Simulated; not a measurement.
**LaAg: convergence with smearing width**

Input of the first run (smearing width 0.3 eV); the others differ in this setting and in those tied to it:

input.yaml

```yaml
crystal:
  lattice:
    - [3.76, 0.0, 0.0]
    - [0.0, 3.76, 0.0]
    - [0.0, 0.0, 3.76]
  atoms:
    - { symbol: La, position: [0.5, 0.5, 0.5] }
    - { symbol: Ag, position: [0.0, 0.0, 0.0] }
hamiltonian:
  xc: r2scan
  pseudopotentials: { kind: nc, accuracy: standard }
kpoints:
  mp_grid: { grid: [6, 6, 6] }
scf:
  occupations: { method: gaussian, width: 0.3 }
output:
  forces: true
  stress: true
  eigenvalues: true
```

Potentials or basis: PseudoDojo standard (PBE files).

The run is started by

```bash
$ dft run input.yaml --threads 2 --pin off --max-ram 5632MiB --backend cpu --events-out ev --progress --plain --runs-dir out
```

Hardware: 2 threads of Arm Neoverse V1, with other jobs on the host.

```tsv
smearing width	energy less the tightest run, at zero smearing (meV/atom)	pressure (GPa)	SCF cycles	CPU time (s)	peak memory (GiB)
0.3 eV	0.27	2.27	10	16	0.75
0.2 eV	-0.44	2.35	10	16	0.75
0.15 eV	-0.48	2.40	10	16	0.75
0.1 eV	-0.52	2.46	10	17	0.75
0.05 eV	-0.39	2.46	10	16	0.75
0.025 eV	-0.19	2.45	11	18	0.75
0.01 eV	-0.04	2.45	11	18	0.75
0.005 eV	0.00	2.40	16	21	0.75
```

Against the tightest run, the energy stays within 1 meV/atom from 0.3 eV on; the pressure stays within 0.1 GPa from 0.2 eV on. Narrower smearing needs a denser k mesh, so at a fixed mesh the narrowest width isn't the most accurate. The tightest run that finished is the yardstick and may itself not be fully converged.

Caveat, for the tightest run too: the meta-GGA runs on potentials made for a GGA; the magnetic or orbital state may not be the lowest; the potentials were made for another functional, which shifts forces and pressure. The run has no spin-orbit coupling, so splittings on La are missing.
